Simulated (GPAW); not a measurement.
# SnIr (P6_3/mmc) in GPAW: reference runs

How does SnIr come out in PBE? The cell is run as given.

All numbers are computed with GPAW 26.7.0; they aren't measurements. Logs are shortened: lines on timing, memory, paths and dates and some standing lists are left out, and cuts for length are marked. The log counts tension as positive stress, the text compression.

## 1. The crystal as given

Symmetry: P6_3/mmc, No. 194, hexagonal system. Conventional cell: a = 3.980 Å, b = 3.980 Å, c = 5.556 Å, α = 90.00°, β = 90.00°, γ = 120.00°. Ir (site symmetry -3m) is surrounded by 6 Sn at 2.69 Å and 2 Ir at 2.78 Å. Sn (site symmetry -6m2) has 6 Ir at 2.69 Å as nearest neighbours.

## 2. Single point, PBE

Input file run.py:

```python
from ase import Atoms
from ase.dft.bandgap import bandgap
from ase.io import write
from ase.units import Bohr, GPa
from gpaw import GPAW, PW
from gpaw.elf import elf_from_dft_calculation

atoms = Atoms(['Ir', 'Ir', 'Sn', 'Sn'],
              cell=[[3.98, 0.0, 0.0],
                    [-1.99, 3.4467811071, 0.0],
                    [0.0, 0.0, 5.556]],
              scaled_positions=[[0.0, 0.0, 0.5],
                                [0.0, 0.0, 0.0],
                                [0.6666666667, 0.3333333333, 0.75],
                                [0.3333333333, 0.6666666667, 0.25]],
              pbc=True)

calc = GPAW(mode=PW(600),
            xc='PBE',
            kpts={'size': (8, 8, 5), 'gamma': True},
            occupations={'name': 'fermi-dirac', 'width': 0.05},
            nbands=48,
            convergence={'density': 1e-05, 'energy': 1e-05},
            maxiter=150,
            txt='gpaw.txt')
atoms.calc = calc
energy = atoms.get_potential_energy()
forces = atoms.get_forces()
stress = atoms.get_stress()
calc.write('gs.gpw')
write('result.traj', atoms)
print(f'Energy: {energy:.6f} eV')
print('Forces (eV/A):')
print(forces.round(4))
print('Stress (GPa):', (stress / GPa).round(3))
print('Fermi level:', round(calc.get_fermi_level(), 4), 'eV')
print(f'Gap: {bandgap(calc)[0]:.4f} eV, direct: {bandgap(calc, direct=True)[0]:.4f} eV')

# fields on the real-space grid
write('density.cube', atoms, data=calc.get_pseudo_density() * Bohr**3)
write('potential.cube', atoms, data=calc.get_electrostatic_potential())
write('elf.cube', atoms, data=elf_from_dft_calculation(calc).data)
```

Potentials or basis: GPAW PAW data sets (gpaw-data 1.2.1), pw.

On the command line:

```
> OMP_NUM_THREADS=1 python run.py
```

gpaw.txt:

```text
__  _  _
 | _ |_)|_||  |
 |__||  | ||/\| - 26.7.0

Input parameters:
  mode=PW(ecut=600.0),
  convergence={'density': 1e-05, 'energy': 1e-05},
  kpts=MonkhorstPack(size=(8, 8, 5), gamma=True),
  maxiter=150,
  nbands=48,
  occupations=Occupations(name='fermi-dirac', width=0.05),
  xc=XC(name='PBE')

Diagonalizing LCAO Hamiltonian
Converting LCAO to pw mode

             Sn

       IrSn

       Ir

Atoms  # Å, Bohr magnetons
|   | symbol |         x |        y |        z |    initial magnetic moments |
|---|--------|-----------|----------|----------|-----------------------------|
| 0 |     Ir |  0.000000 | 0.000000 | 2.778000 | ( 0.0000,  0.0000,  0.0000) |
| 1 |     Ir |  0.000000 | 0.000000 | 0.000000 | ( 0.0000,  0.0000,  0.0000) |
| 2 |     Sn |  1.990000 | 1.148927 | 4.167000 | ( 0.0000,  0.0000,  0.0000) |
| 3 |     Sn | -0.000000 | 2.297854 | 1.389000 | ( 0.0000,  0.0000,  0.0000) |

Unit cell  # Å
| periodic |         x |        y |        z |  lengths |     angles |
|----------|-----------|----------|----------|----------|------------|
|      yes |  3.980000 | 0.000000 | 0.000000 | 3.980000 |  90.000000 |
|      yes | -1.990000 | 3.446781 | 0.000000 | 3.980000 |  90.000000 |
|      yes |  0.000000 | 0.000000 | 5.556000 | 5.556000 | 120.000000 |

Number of symmetries: 12
Symmetry operations  # r_c * U_cc + t_c -> r_c
|    | kind |            matrix            |
|----|------|------------------------------|
|  0 |  σ   |  1, 1, 0,  0,-1, 0,  0, 0, 1 |
|  1 |  S6  |  1, 1, 0, -1, 0, 0,  0, 0,-1 |
|  2 |  E   |  1, 0, 0,  0, 1, 0,  0, 0, 1 |
|  3 |  C2  |  1, 0, 0, -1,-1, 0,  0, 0,-1 |
|  4 |  C2  |  0, 1, 0,  1, 0, 0,  0, 0,-1 |
|  5 |  C3  |  0, 1, 0, -1,-1, 0,  0, 0, 1 |
|  6 |  S6  |  0,-1, 0,  1, 1, 0,  0, 0,-1 |
|  7 |  σ   |  0,-1, 0, -1, 0, 0,  0, 0, 1 |
|  8 |  σ   | -1, 0, 0,  1, 1, 0,  0, 0, 1 |
|  9 |  i   | -1, 0, 0,  0,-1, 0,  0, 0,-1 |
| 10 |  C3  | -1,-1, 0,  1, 0, 0,  0, 0, 1 |
| 11 |  C2  | -1,-1, 0,  0, 1, 0,  0, 0,-1 |

BZ-sampling:
  Number of BZ points: 320
  Number of IBZ points: 40

  Monkhorst-Pack size: [8, 8, 5]
  Monkhorst-Pack shift: [0.0625, 0.0625, 0.0]

K-points  # in reciprocal-cell coordinates
|     |                                coordinates |     weight |
|-----|--------------------------------------------|------------|
|   0 | (  0.00000000,   0.00000000,   0.00000000) | 0.00312500 |
|   1 | (  0.00000000,   0.00000000,   0.20000000) | 0.00625000 |
|   2 | (  0.00000000,   0.00000000,   0.40000000) | 0.00625000 |
|   3 | (  0.12500000,   0.00000000,  -0.40000000) | 0.01875000 |
|   4 | (  0.12500000,   0.00000000,  -0.20000000) | 0.01875000 |
|   5 | (  0.12500000,   0.00000000,   0.00000000) | 0.01875000 |
|   6 | (  0.12500000,   0.00000000,   0.20000000) | 0.01875000 |
|   7 | (  0.12500000,   0.00000000,   0.40000000) | 0.01875000 |
|   8 | (  0.25000000,  -0.12500000,   0.00000000) | 0.01875000 |
|   9 | (  0.25000000,  -0.12500000,   0.20000000) | 0.03750000 |
| ... |                                            |            |
|  39 | (  0.50000000,   0.50000000,   0.40000000) | 0.01875000 |

Plane wave coefficients: 2570
Cutoff: 600.0 eV

Spin-components: 1 (collinear spins)
Bands:           48
Projectors:      24
Spin-degeneracy: 2
Datatype:        complex128

Parallelization:
  kpt:    1
  domain: 1
  band:   1

Density:
  Valence electrons: 58.0
  Components: 1
  Grid points: [24 24 32]
  Charge: 0.0  # |e|

Potential:
  Grid points: [24 24 32]

species:
  Ir:
    name:    Iridium
    Z:       77.0
    valence: 15
    core:    62
    charge:  0.0  # [|e|]
    compensation charges:
      type: gauss
      rc: 0.40  # [Å]
      lmax: 2
    cutoffs:
      filter: 2.40  # [Å]
      core: 2.36  # [Å]
    projectors
    | kind |    occ | energy [eV] | rcut [Å] |
    |------|--------|-------------|----------|
    |   6s |  2.000 |      -6.307 |    1.296 |
    |   5p |  6.000 |     -54.741 |    1.328 |
    |   6p |  0.000 |      -1.224 |    1.328 |
    |   5d |  7.000 |      -7.169 |    1.286 |
    |    s |        |      20.905 |    1.296 |
    |    d |        |      20.043 |    1.286 |

    Using partial waves for Ir as LCAO basis

  Sn:
    name:    Tin
    Z:       50.0
    valence: 14
    core:    36
    charge:  0.0  # [|e|]
    compensation charges:
      type: gauss
      rc: 0.38  # [Å]
      lmax: 2
    cutoffs:
      filter: 2.23  # [Å]
      core: 2.35  # [Å]
    projectors
    | kind |    occ | energy [eV] | rcut [Å] |
    |------|--------|-------------|----------|
    |   5s |  2.000 |     -10.538 |    1.201 |
    |   5p |  2.000 |      -3.696 |    1.270 |
    |   4d | 10.000 |     -25.845 |    1.185 |
    |    s |        |      16.674 |    1.201 |
    |    p |        |      23.515 |    1.270 |
    |    d |        |       1.367 |    1.185 |

    Using partial waves for Sn as LCAO basis

Reference energy: -1304991.085285  # eV

eigensolver:
  PPCG
  Converge bands: occupied
  niter=2

density mixing:
  MSR1-Mixer
  Pratt-step length: 0.05
  Maximum mixing coefficient: 0.75
  Old densities: 10
  SVD Regularization: 0.005
  Good broyden scale: 1.0
  Trust region scale: 1.0
  Backstep threshold: 4.0
  History deletion threshold: 6.0
  Fourier metric: weight=20.0, sigma=0.015

occupation numbers:
  Fermi-Dirac:
    width: 0.0500  # eV

poisson solver:
  ecut: 4800.0  # eV

xc functional:
  name: PBE with 2 nearest neighbor stencil

convergence criteria:
[... 6 lines left out ...]
|iter     | |      energy | eigst |  dens |
|---------|-|-------------|-------|-------|
|iter:   1| |  -28.190817 | +0.42 |       |
|iter:   2| |  -28.112061 | -1.62 | -1.34 |
|iter:   3| |  -27.704070 | -2.12 | -1.40 |
|iter:   4| |  -27.672327 | -2.49 | -1.69 |
|iter:   5| |  -27.684004 | -3.18 | -2.10 |
|iter:   6| |  -27.687454 | -3.88 | -2.53 |
|iter:   7| |  -27.687098 | -4.06 | -2.64 |
|iter:   8| |  -27.687084c| -4.68 | -3.15 |
|iter:   9| |  -27.687085c| -6.17 | -3.91 |
|iter:  10| |  -27.687084c| -7.24 | -4.43 |
|iter:  11| |  -27.687083c| -7.65c| -4.99 |
|iter:  12| |  -27.687083c| -8.09c| -5.81c|

Converged in 12 steps
Energy contributions relative to reference atoms: (reference = -1304991.085285)

Energy contributions:
  Kinetic:          38.666032
  Coulomb:         -32.031602
  Zero:             -0.622216
  External:          0.000000
  Xc:              -33.693163
  Entropy:          -0.012269
  Spinorbit:         0.000000
  ----------------------------
  Free energy:     -27.693217
  Extrapolated:    -27.687083

dipole moment: (-14.299286, -24.767090, -19.961511)  # |e|*Ang

Fermi level: 10.125
Eigenvalues  # (at kpt = [0.000, 0.000, 0.000])
| band index |      eig [eV] | occ [0-2] |
|------------|---------------|-----------|
|          0 |       -38.520 |     2.000 |
|        ... |               |           |
|         20 |         5.824 |     2.000 |
|         21 |         5.824 |     2.000 |
|         22 |         7.280 |     2.000 |
|         23 |         7.280 |     2.000 |
|         24 |         8.203 |     2.000 |
|         25 |         8.203 |     2.000 |
[... 8 lines left out ...]
|         34 |        17.320 |     0.000 |
|         35 |        17.641 |     0.000 |
|        ... |               |           |
|         47 |        25.759 |     0.000 |

No gap
No difference between direct/indirect transitions

Forces  # eV/Ang
|        x |       y |        z |
|----------|---------|----------|
|  0.00000 | 0.00000 |  0.00000 |  # Ir   0
| -0.00000 | 0.00000 |  0.00000 |  # Ir   1
|  0.00000 | 0.00000 | -0.00002 |  # Sn   2
|  0.00000 | 0.00000 |  0.00002 |  # Sn   3

Stress tensor  # eV/Ang^3
|         x |         y |         z |
|-----------|-----------|-----------|
| -0.038195 | -0.000000 |  0.000000 |
| -0.000000 | -0.038195 |  0.000000 |
|  0.000000 |  0.000000 | -0.055038 |

# Writing to gs.gpw (mode='')
```

Wall time 1.7 min (1 thread of Arm Neoverse V2, shared host); peak memory 0.26 GiB.

What came out:

| Quantity | Value |
| --- | --- |
| Free energy | -27.6932 eV |
| Pressure | 7.0 GPa |
| Band gap on the k mesh | none (metal or under the smearing width) |

Stress tensor (GPa, compression positive):
```
6.12 0.00 0.00
0.00 6.12 0.00
0.00 0.00 8.82
```

Spin-orbit coupling is left out, which matters for the levels of Ir.
